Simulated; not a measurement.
# How the vibrations of AlN change with volume

Level of theory: DFT PBE, scalar-relativistic, plane waves, PAW. Plane waves to 420 eV; Γ-centred k mesh 10×10×10; fixed occupations. No spin polarisation. Phonons by linear response, acoustic sum rule imposed.

Relaxed structure:
```
Al N
1.0
     0.00000    2.20159    2.20159
     2.20159    0.00000    2.20159
     2.20159    2.20159    0.00000
Al N
1 1
Direct
  0.00000 0.00000 0.00000
  0.75000 0.75000 0.75000
```

Cells at 0.98 and 1.02 times the equilibrium volume were relaxed in shape and atoms as far as symmetry leaves them free; γ = −d ln ν / d ln V, modes matched by rank.

Question: Give the optical frequencies at Γ without the LO field (cm⁻¹) at the three volumes and the mode Grüneisen parameters.

Answer:
```
0.98 V    V  1.02 V     γ  degeneracy
   653  635     617  1.45           3
```

Question: What pressures hold the two strained cells, and what bulk modulus follows?

Answer: 4.05 GPa at 0.98 V and -3.67 GPa at 1.02 V, so B = −dP/d ln V ≈ 193 GPa.

Question: How does the gap respond?

Answer: It is 3.32, 3.31 and 3.30 eV at 0.98, 1 and 1.02 V: dE_g/d ln V = -0.6 eV.

Question: And the dielectric constants (a third of the trace)?

Answer: ε∞: 4.59, 4.62, 4.67; ε0: 8.5, 8.7, 8.9, in order of rising volume.

This zinc-blende form isn't the usual stable structure of the compound.

Wall times, where recorded: PBE single point (2 runs, 2 atoms), 0.46 to 0.52 s each on one thread of AMD EPYC 9R45 (Zen 5); PBE cell relaxation (2 atoms), 11 s on one thread of Intel Xeon at 2.5 GHz (Skylake/Cascade Lake); PBE phonon run (3 runs), 11 to 12 s each on one thread of AMD EPYC 9R45 (Zen 5). The times give a sense of scale, and aren't a controlled comparison. The hosts were shared, so the times are rough. The program was a development build.
